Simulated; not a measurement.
Runs of the program on Pa. The structure is tetragonal, space group I4/mmm (No. 139). The conventional cell has a = 3.925 Å, b = 3.925 Å, c = 3.238 Å, α = 90.00°, β = 90.00°, γ = 90.00°. Pa (site symmetry 4/mmm) has 10 Pa at 3.21 to 3.24 Å as nearest neighbours.

| task | level | potentials or basis | spin | U | cell | k mesh | cutoff (eV) | smearing | hubbard projectors | double counting | points for each segment of the path | other keys | gap on the mesh (eV) | pressure (GPa) |
| --- | --- | --- | --- | --- | --- | --- | --- | --- | --- | --- | --- | --- | --- | --- |
| computed Hubbard U | PBE+D3(BJ)+U | NC | off | Pa f U = 7 eV | as given | 10 × 10 × 10 | 1120 | fermi-dirac 0.15 eV | all-electron-atomic | fll (the default) | - | scf.algorithm = density_mixing; kpoints.mp_grid.grid = 10 × 10 × 10 | none | -0.9 |
| relaxation of cell and atoms | B3LYP | built-in PAW | off | - | relaxed | 7 × 7 × 7 | 420 | fermi-dirac 0.15 eV | - | - | - | - | none | 0.0 |
| band structure | PBE+D4+U | built-in PAW | off | Pa f U = 4 eV | as given | 11 × 11 × 11 | 420 | cold 0.01 eV | ortho-atomic | fll (the default) | 14 | basis.xc_grid = 3 | none | 4.8 |
| electron localisation function | exchange-only PBE | built-in PAW | SOC, no magnetisation | - | as given | 11 × 11 × 11 | 420 | fermi-dirac 0.05 eV | - | - | - | - | none | (b) |
| projected density of states | LDA | built-in PAW earlier set | off | - | as given | 11 × 11 × 11 | 710 | fermi-dirac 0.05 eV | - | - | - | - | none | (a) |
| computed Hubbard U | r2SCAN+U | built-in PAW | off | Pa f U = 6 eV | as given | 7 × 7 × 7 | 500 | methfessel-paxton 0.1 eV | all-electron-ortho-atomic | fll (the default) | - | - | - | 3.6 |

**Question.** Fill in the values left out.

**Answer.** (a) -8.0; (b) 19.4.

Caveats: spin-orbit coupling is left out, which moves the levels of the heavy elements (some runs); the magnetic or orbital state may not be the lowest (some runs); the PAW data sets come from PBE, with cores solved anew for the run's functional, which leaves a small shift of forces and pressure (some runs); the U is typed as a test and isn't derived for this compound (some runs); U without spin polarisation on a metal has little footing (some runs); pairwise dispersion overbinds metals, which lowers pressure and volume (some runs).

A k mesh can miss the band edges, and rows without SOC leave out spin-orbit coupling on Pa.

A gap of «none» marks a metal or a gap under the smearing width.

The runs don't all hold the same shells in valence.

Timing: 6 timed runs behind this needed 3 s to 2.5 min of wall time each (median 15 s), on 2 threads of Arm Neoverse V1. Of these: PBE+D4+U band structure, 3 s; B3LYP cell relaxation, 2.5 min. Launch command: `dft run input.yaml --threads 2 --pin off --max-ram 5120MiB --backend cpu --events-out ev --progress --plain --runs-dir out`. This isn't a like-for-like benchmark. The hosts were shared with other jobs. The program was a development build.
